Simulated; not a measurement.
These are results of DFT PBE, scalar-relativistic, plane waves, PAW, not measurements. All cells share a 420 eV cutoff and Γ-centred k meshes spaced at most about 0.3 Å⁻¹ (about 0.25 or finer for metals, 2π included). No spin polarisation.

Temperature and zero-point effects are left out.

Question: Order these relaxed structures of HgTe by energy, lowest first, with the energy over the lowest of them.
A.

```
Hg Te
1.0
     0.00000    3.07158    3.07158
     3.07158    0.00000    3.07158
     3.07158    3.07158    0.00000
Hg Te
1 1
Direct
  0.00000 0.00000 0.00000
  0.50000 0.50000 0.50000
```

B.

```
Hg Te
1.0
     4.73162    0.00000    0.00000
    -2.36581    4.09771    0.00000
     0.00000    0.00000   10.42061
Hg Te
3 3
Direct
  0.68384 0.68384 0.00000
  0.31616 0.00000 0.66667
  0.00000 0.31616 0.33333
  0.51222 0.51222 0.50000
  0.48778 0.00000 0.16667
  0.00000 0.48778 0.83333
```

Answer: B (0 meV/atom), A (96 meV/atom). Forms: B cinnabar type, P3_221; A rock salt type, Fm-3m. Counting Te atoms around Hg (those within 1.25 times the shortest such distance or 1.15 times the sum of covalent radii; a plus sign parts nearer from farther groups): B has Hg 2+2; A has Hg 6. Origin: A, reached from a cell as deposited in COD, among other starts; B, reached from a Materials Project cell, among other starts. The lowest form computed isn't among them: it has the zinc blende type, space group F-43m (No. 216), 36.8 Å³/atom, is reached from a cell as deposited in COD and lies 57 meV/atom below the best shown.

These runs have no spin–orbit coupling, which can matter for Hg and Te. Cells relaxed within their symmetry can be saddle points. Some types were kept out of the candidates beforehand, so the set may lack a known form.
